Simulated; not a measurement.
Crystal: EuNiGe3.

```
CELL_PARAMETERS angstrom
-2.16576 2.16576 4.90648
2.16576 -2.16576 4.90648
2.16576 2.16576 -4.90648
ATOMIC_POSITIONS crystal
Eu 0.00163 0.00163 0.00000
Ge 0.58318 0.58318 0.00000
Ge 0.74737 0.24737 0.50000
Ge 0.24737 0.74737 0.50000
Ni 0.34594 0.34594 0.00000
```

The cell is a database's computed one.

- Program: an electronic-structure code
- Task: relaxation of cell and atoms
- Functional: PBEsol
- Dispersion: D3(BJ)
- Potentials or basis: built-in PAW
- Cutoff: 420 eV (not typed: the program's choice for these potentials)
- k mesh: 9 × 9 × 9
- Occupations: fermi-dirac, width 0.05 eV
- Spin: collinear spin, ferromagnetic start
- Starting moments: [7.0, 0.0, 0.0, 0.0, 1.0] μB

At the start: volume 18.41 Å³/atom.

Problem. Where does the relaxation end?

Solution. It ends after 6 steps and the volume is 17.21 Å³/atom (-6.5 %); space group I4mm (No. 107, to 0.05 Å); moment 6.72 μB per cell.

Step by step:
| step | energy change (eV) | largest force (eV/Å) | volume (Å³) |
| --- | --- | --- | --- |
| 1 | 0.0000 | 0.1726 | 92.06 |
| 2 | -0.1145 | 0.3776 | 86.18 |
| 3 | -0.1227 | 0.0910 | 85.98 |
| 4 | -0.1236 | 0.0197 | 86.03 |
| 5 | -0.1236 | 0.0018 | 86.03 |
| 6 | -0.1214 | 0.0019 | 86.03 |

Final structure:
```cif
data_structure
_symmetry_space_group_name_H-M 'P 1'
_symmetry_Int_Tables_number 1
_cell_length_a 5.6590
_cell_length_b 5.6590
_cell_length_c 5.6590
_cell_angle_alpha 136.084
_cell_angle_beta 136.084
_cell_angle_gamma 63.851
_cell_volume 86.03
loop_
_atom_site_label
_atom_site_type_symbol
_atom_site_fract_x
_atom_site_fract_y
_atom_site_fract_z
_atom_site_occupancy
Eu1 Eu 0.00245 0.00245 0.00000 1
Ge1 Ge 0.58175 0.58175 0.00000 1
Ge2 Ge 0.74745 0.24745 0.50000 1
Ge3 Ge 0.24745 0.74745 0.50000 1
Ni1 Ni 0.34639 0.34639 0.00000 1
```

Caveat: the plane-wave basis is chosen anew once the cell has moved, so the energies of steps on either side of that aren't comparable; without U or exact exchange the f levels are misplaced, which can close gaps and shift moments and volumes; the PAW data sets come from PBE, with cores solved anew for the run's functional, which leaves a small shift of forces and pressure.

Run time: the PBEsol+D3(BJ) cell relaxation behind this (5 atoms in its input) took 95 s of wall time on 2 threads of AMD EPYC 9R45 (Zen 5), with a peak memory of 0.82 GiB. Launch command: `dft run input.yaml --threads 2 --pin off --max-ram 5632MiB --backend cpu --events-out ev --progress --plain --runs-dir out`. The host was shared, and the program was a development build.
